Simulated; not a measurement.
Runs of the program on CuO. The typed cell holds 4 atoms: a = 2.993 Å, b = 2.993 Å, c = 5.184 Å, α = 73.22°, β = 73.22°, γ = 60.00°. The cell comes from a database or a generator and needn't be the stable form of this composition.

| task | level | U | cell | k mesh | cutoff (eV) | atoms under strain | hubbard projectors | double counting | points for each segment of the path | gap on the mesh (eV) | pressure (GPa) | relaxed volume (Å³/atom) |
| --- | --- | --- | --- | --- | --- | --- | --- | --- | --- | --- | --- | --- |
| relaxation of cell and atoms | PBEsol | - | relaxed | 10 × 10 × 6 | 420 | - | - | - | - | none | 0.0 | 9.10 |
| elastic constants | LDA | - | as given | 9 × 9 × 5 | 420 | relaxed | - | - | - | none | -15.0 | - |
| relaxation of cell and atoms | PBEsol+U | Cu d U = 5.3 eV | relaxed | 10 × 10 × 6 | 420 | - | ortho-atomic (the default) | fll (the default) | - | none | 0.0 | 9.22 |
| band structure | r2SCAN | - | as given | 10 × 10 × 6 | 500 | - | - | - | 14 | none | (a) | - |

Alike in all rows: potentials or basis built-in PAW; no spin polarisation; smearing fermi-dirac 0.05 eV.

Question: Estimate the missing entries.

Answer: (a) -2.0.

Caveats: the run has no spin polarisation; the PAW data sets come from PBE, with cores solved anew for the run's functional, which leaves a small shift of forces and pressure; semilocal functionals often make such compounds metallic where correlation or magnetic order opens a gap, which also shifts bond lengths (some runs); the plane-wave basis is chosen anew once the cell has moved, so the energies of steps on either side of that aren't comparable (some runs); the cell is more than 3 GPa from zero pressure, which shifts response properties (some runs); elastic constants of metals need much finer meshes, so these are rough (some runs); U without spin polarisation on a metal has little footing (some runs).

A gap of «none» marks a metal or a gap under the smearing width.

Runs at the PBE level aren't shown here.

Wall time of the runs with 4 atoms in the input: r2SCAN band structure, 54 s; PBEsol cell relaxation, 2.4 min; PBEsol+U cell relaxation, 2.8 min; LDA elastic-constant run, 6.2 min. They ran on 2 threads of Arm Neoverse V1. Launch command: `dft run input.yaml --threads 2 --pin off --max-ram 5632MiB --backend cpu --events-out ev --progress --plain --runs-dir out`. The times give a sense of scale, and aren't a controlled comparison. The hosts were shared, so the times are rough. The program was a development build.
